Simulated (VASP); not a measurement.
TaSe2:

```
CELL_PARAMETERS angstrom
3.50985 0.00000 0.00000
-1.75492 3.03962 0.00000
0.00000 0.00000 6.59960
ATOMIC_POSITIONS crystal
Ta 0.00000 0.00000 0.00000
Se 0.33333 0.66667 0.24661
Se 0.66667 0.33333 0.75339
```

The cell is a database's computed one.

```yaml
Program: VASP 6.6.1
Task: relaxation of cell and atoms
Functional: AM05
Potentials_or_basis: VASP PAW PBE potentials, release 64 (Ta_pv, Se)
Cutoff: 600 eV
k_mesh: 9 × 9 × 4
Occupations: fermi-dirac, width 0.05 eV
Spin: no spin polarisation
```

At the start: pressure -2.4 GPa; volume 23.47 Å³/atom.

Problem. How do energy, volume and symmetry change on relaxing?

Solution. Over 22 steps the energy falls by 13.5 meV/atom and the volume is 22.34 Å³/atom (-4.8 %); space group P-3m1 (No. 164, to 0.05 Å).

Step by step:
```
step  energy change (eV)  largest force (eV/Å)  pressure (GPa)  volume (Å³)
   1              0.0000                0.0435           -2.42        70.41
   2             -0.0128                0.6365            3.04        66.85
   3             -0.0229                0.3525            0.74        68.24
   4             -0.0400                0.0454            0.04        67.78
   5             -0.0401                0.0192            0.02        67.74
   6             -0.0401                0.0114            0.01        67.73
   7             -0.0401                0.0074           -0.04        67.74
   8             -0.0402                0.0022           -0.12        67.76
   9             -0.0402                0.0018           -0.13        67.76
  10             -0.0402                0.0011           -0.13        67.75
  11             -0.0402                0.0003           -0.14        67.73
  12             -0.0402                0.0018           -0.15        67.70
  13             -0.0402                0.0050           -0.18        67.63
  14             -0.0402                0.0139           -0.13        67.57
  15             -0.0403                0.0391            0.05        67.38
  16             -0.0404                0.0342            0.04        67.32
  17             -0.0405                0.0185            0.05        67.13
  18             -0.0405                0.0128            0.06        66.77
  19             -0.0405                0.0057            0.06        66.98
  20             -0.0405                0.0059           -0.03        67.02
  21             -0.0405                0.0047           -0.04        67.01
  22             -0.0405                0.0025           -0.03        67.01
```

Final structure:
```
Ta Se
1.0
     3.41516    0.00000    0.00000
    -1.70758    2.95761    0.00000
     0.00000    0.00000    6.63373
Ta Se
1 2
Direct
  0.00000 0.00000 0.00000
  0.33333 0.66667 0.25163
  0.66667 0.33333 0.74837
```

Caveat: the PAW data sets were made with another functional, which shifts forces and pressure a little; this functional lacks dispersion, which binds the layers, so the pressure and a relaxed spacing across them are unreliable.

Time and hardware: the AM05 cell relaxation behind this (3 atoms in its input) took 7.2 min of wall time on one MPI rank of Intel Xeon Platinum 8488C (Sapphire Rapids). Launch command: `mpirun -np 1 vasp_std > vasp.out`. The host was shared with other jobs, which can slow a run.
